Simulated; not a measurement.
A 4-atom cell of LiBr (P6_3mc) from a materials database, relaxed with r2SCAN: space group P6_3mc (No. 186), hexagonal; conventional cell a = 4.157 Å, c = 6.689 Å, 25.03 Å³ an atom. Li has 4 Br at 2.53–2.54 Å; Br has 4 Li at 2.53–2.54 Å. The primitive cell holds 4 atoms in 100.10 Å³. (Simulation; no magnetic order is allowed.)

Computed values: PBE gives a gap of 4.98 eV and PBE0 (25 % exact exchange) 6.85 eV; one over PBE's mean ε∞ is 0.361. HSE06+SOC (6×6×2) gives a least gap of 5.99 eV, direct.

**What is the density?** The cell holds 2 Li, 2 Br: M = 2×6.940 + 2×79.904 = 173.69 u in V = 100.10 Å³. ρ = 1.66054 × M/V = 1.66054 × 173.69/100.10 = 2.881 g/cm³, for the static r2SCAN lattice.

**Taking the gap as linear in the share of unscreened exchange, estimate the gap of the hybrid whose share is 1/ε∞.** The slope is (6.85 − 4.98)/0.25 = 7.48 eV per unit share, so E_g ≈ 4.98 + 7.48 × 0.361 = 7.68 eV. The run with that share gives 7.70 eV (6×6×4 mesh), +0.02 eV from the straight line.

**At what wavelength does absorption set in by HSE06+SOC, excitons left aside?** λ = 1239.84 eV nm/E: 207 nm for the least gap. That lies in the ultraviolet, so by this gap the crystal is transparent to visible light.

Only the levels marked +SOC include spin-orbit coupling.

The meshes of the hybrids are coarse, so their gaps aren't converged to the digits shown.

Time and hardware: 8 timed runs behind this (inputs of 4 atoms) needed 8.1 s to 9.1 min of wall time each (median 35 s), on 2 threads of Arm Neoverse N1. Of these: PBE relaxation, 8.1 s; PBE band structure, 14 s; r2SCAN relaxation, 23 s; PBE0 single point, 2.7 min. The times give a sense of scale, and aren't a controlled comparison. The hosts were shared, and the program was a development build.
